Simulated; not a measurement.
Ba3Pb5: distorted cells

Method: DFT PBE, scalar-relativistic, plane waves, PAW.

Settings: cutoff 420 eV, Γ-centred mesh 6×6×4 on the computed 16-atom cell, Gaussian smearing of 0.10 eV; no spin polarisation.

Reference cell:

```yaml
crystal:
  lattice:
    - [5.57700, -4.52650, 0.00000]
    - [5.57700, 4.52650, 0.00000]
    - [0.00000, 0.00000, 11.38000]
  atoms:
    - { symbol: Ba, position: [0.70685, 0.70685, 0.00000] }
    - { symbol: Ba, position: [0.29315, 0.29315, 0.50000] }
    - { symbol: Ba, position: [0.29315, 0.29315, 0.00000] }
    - { symbol: Ba, position: [0.70685, 0.70685, 0.50000] }
    - { symbol: Ba, position: [0.86440, 0.13560, 0.25000] }
    - { symbol: Ba, position: [0.13560, 0.86440, 0.75000] }
    - { symbol: Pb, position: [0.01436, 0.58378, 0.25000] }
    - { symbol: Pb, position: [0.98564, 0.41622, 0.75000] }
    - { symbol: Pb, position: [0.58378, 0.01436, 0.75000] }
    - { symbol: Pb, position: [0.41622, 0.98564, 0.25000] }
    - { symbol: Pb, position: [0.80496, 0.19504, 0.55398] }
    - { symbol: Pb, position: [0.19504, 0.80496, 0.05398] }
    - { symbol: Pb, position: [0.19504, 0.80496, 0.44602] }
    - { symbol: Pb, position: [0.80496, 0.19504, 0.94602] }
    - { symbol: Pb, position: [0.46201, 0.53799, 0.25000] }
    - { symbol: Pb, position: [0.53799, 0.46201, 0.75000] }
```

Each variant moves atoms of this cell by the vectors given, if any (Å), and then applies a symmetric strain (tensor components, Cartesian axes). The reference cell isn't relaxed at this level. Energies are per atom at zero smearing, counted from the reference cell. Pressure is positive in compression.

1. strain (xx yy zz yz xz xy, %) 2.74 0.09 2.56 2.00 1.20 -0.89; moves: Ba1 (0.017, -0.030, -0.027); Ba2 (-0.016, 0.015, 0.033); Ba3 (0.033, 0.020, 0.002); Ba4 (0.008, -0.008, -0.030); Ba5 (0.010, -0.015, 0.000); Ba6 (0.006, 0.027, -0.007); Pb7 (-0.018, 0.021, -0.016); Pb8 (-0.021, 0.013, 0.008); Pb9 (-0.003, -0.027, 0.022); Pb10 (-0.007, 0.032, 0.005); Pb11 (0.006, 0.011, -0.001); Pb12 (-0.018, -0.016, -0.010); Pb13 (0.020, -0.024, 0.010); Pb14 (-0.009, 0.004, 0.015); Pb15 (0.002, 0.007, 0.004); Pb16 (-0.010, -0.029, -0.008)
2. strain (xx yy zz yz xz xy, %) -2.16 -3.80 -2.45 0.00 0.00 0.00; moves: Ba1 (-0.099, 0.000, 0.000); Ba2 (0.099, 0.000, 0.000); Ba3 (0.099, 0.000, 0.000); Ba4 (-0.099, 0.000, 0.000); Ba5 (0.000, -0.192, 0.000); Ba6 (0.000, 0.192, 0.000); Pb7 (-0.016, 0.021, 0.000); Pb8 (0.016, -0.021, 0.000); Pb9 (-0.016, -0.021, 0.000); Pb10 (0.016, 0.021, 0.000); Pb11 (0.000, -0.101, -0.020); Pb12 (0.000, 0.101, -0.020); Pb13 (0.000, 0.101, 0.020); Pb14 (0.000, -0.101, 0.020); Pb15 (0.000, 0.032, 0.000); Pb16 (0.000, -0.032, 0.000)
3. no strain; moves: Pb8 (0.077, 0.118, -0.175)
4. strain (xx yy zz yz xz xy, %) -1.61 8.08 -0.24 1.37 0.00 0.00; moves: Ba1 (0.113, 0.000, 0.000); Ba2 (-0.010, 0.000, 0.000); Ba3 (-0.113, 0.000, 0.000); Ba4 (0.010, 0.000, 0.000); Ba5 (0.000, -0.049, -0.015); Ba6 (0.000, 0.049, 0.015); Pb7 (-0.008, -0.030, 0.023); Pb8 (0.008, 0.030, -0.023); Pb9 (-0.008, 0.030, -0.023); Pb10 (0.008, -0.030, 0.023); Pb11 (0.000, 0.045, -0.113); Pb12 (0.000, 0.072, 0.078); Pb13 (0.000, -0.045, 0.113); Pb14 (0.000, -0.072, -0.078); Pb15 (0.000, 0.188, -0.011); Pb16 (0.000, -0.188, 0.011)
5. strain (xx yy zz yz xz xy, %) -0.46 3.33 1.74 0.00 0.00 0.18; moves: Ba1 (0.045, -0.004, 0.076); Ba2 (-0.045, 0.004, 0.076); Ba3 (-0.045, 0.004, -0.076); Ba4 (0.045, -0.004, -0.076); Ba5 (0.079, 0.074, 0.000); Ba6 (-0.079, -0.074, 0.000); Pb7 (-0.133, -0.032, 0.000); Pb8 (0.133, 0.032, 0.000); Pb9 (0.030, 0.082, 0.000); Pb10 (-0.030, -0.082, 0.000); Pb11 (-0.055, 0.029, -0.035); Pb12 (0.055, -0.029, -0.035); Pb13 (0.055, -0.029, 0.035); Pb14 (-0.055, 0.029, 0.035); Pb15 (0.064, 0.110, 0.000); Pb16 (-0.064, -0.110, 0.000)
6. strain (xx yy zz yz xz xy, %) 0.84 -6.79 -3.53 0.00 -1.26 0.00; moves: Ba1 (-0.030, 0.169, -0.229); Ba2 (0.030, 0.169, 0.229); Ba3 (0.042, -0.006, -0.044); Ba4 (-0.042, -0.006, 0.044); Ba5 (0.000, 0.016, 0.000); Ba6 (0.000, -0.107, 0.000); Pb7 (-0.297, -0.009, -0.058); Pb8 (-0.103, -0.139, 0.284); Pb9 (0.103, -0.139, -0.284); Pb10 (0.297, -0.009, 0.058); Pb11 (-0.279, 0.201, 0.201); Pb12 (-0.075, -0.048, -0.098); Pb13 (0.075, -0.048, 0.098); Pb14 (0.279, 0.201, -0.201); Pb15 (0.000, -0.245, 0.000); Pb16 (0.000, 0.004, 0.000)

The reference cell has pressure 1.80 GPa, largest force 0.203 eV/Å and no gap (metal).

| variant | ΔE (meV/atom) | P (GPa) | largest force (eV/Å) | space group |
| --- | --- | --- | --- | --- |
| 1 | -2.4 | 0.15 | 0.20 | P1 |
| 2 | 85.6 | 5.87 | 1.16 | Cmcm |
| 3 | 4.3 | 1.82 | 0.61 | P1 |
| 4 | 19.8 | 0.63 | 0.62 | C2/m |
| 5 | 18.3 | 0.66 | 0.83 | P2_1/m |
| 6 | 298.3 | 8.62 | 5.67 | C2 |

Variant 1 lies under the reference cell, which is therefore no minimum at this level.

Spin-orbit coupling is left out, which matters for the bands of heavy elements.

Cost: 7 runs of about 23 core-minutes in all, on Intel Xeon 6975P-C (Granite Rapids) (shared hosts).